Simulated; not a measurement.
CdTe (P6_3mc) from a database of computed structures was relaxed with 3 functionals, cell and atoms free, the symmetry of the start kept (meshes: PBE 6×6×4, r2SCAN 6×6×4, PBEsol 6×6×4). No spin polarisation and no zero-point or thermal motion.

The PBEsol result:
```
Cd Te
1.0
     4.58441    0.00000    0.00000
    -2.29221    3.97022    0.00000
     0.00000    0.00000    7.51339
Cd Te
2 2
Direct
  0.33333 0.66667 0.00025
  0.66667 0.33333 0.50025
  0.33333 0.66667 0.37475
  0.66667 0.33333 0.87475
```

It is hexagonal, P6_3mc (No. 186); conventional cell a = 4.584 Å, c = 7.513 Å, 34.19 Å³ an atom. Cd has 4 Te at 2.81 Å; Te has 4 Cd at 2.81 Å.

(1) Order the functionals by the relaxed volume, smallest first.
A. PBE
B. r2SCAN
C. PBEsol

(2) How does the cell change with PBE?

(3) How does the cell change with r2SCAN?

(4) Held at the r2SCAN cell, what mean stress does PBE find, and does its sign point to its own minimum?

## Answers

(1) C (34.19 Å³/atom), B (35.32 Å³/atom), A (36.30 Å³/atom).

(2) a = 4.677 Å, c = 7.665 Å; the volume differs by +6.2 % from PBEsol's. Cd has 4 Te at 2.87 Å; Te has 4 Cd at 2.87 Å.

(3) a = 4.634 Å, c = 7.596 Å; the volume differs by +3.3 % from PBEsol's. Around Cd lie 4 Te at 2.84 Å; around Te lie 4 Cd at 2.84 Å.

(4) Yes. PBE +0.99 GPa, and its relaxed volume is +2.8 % from r2SCAN's. Compression counts positive, so a positive stress asks for a larger cell.

Wall time of the runs with 4 atoms in the input: PBE band structure, 33 s; PBE relaxation, 42 s; PBEsol relaxation, 50 s; r2SCAN relaxation, 80 s. They ran on 2 threads of Arm Neoverse N1. Launch command: `dft run input.yaml --threads 2 --pin off --max-ram 2211MiB --backend cpu --events-out ev --progress --plain --runs-dir out`. The times give a sense of scale, and aren't a controlled comparison. The hosts were shared, and the program was a development build.
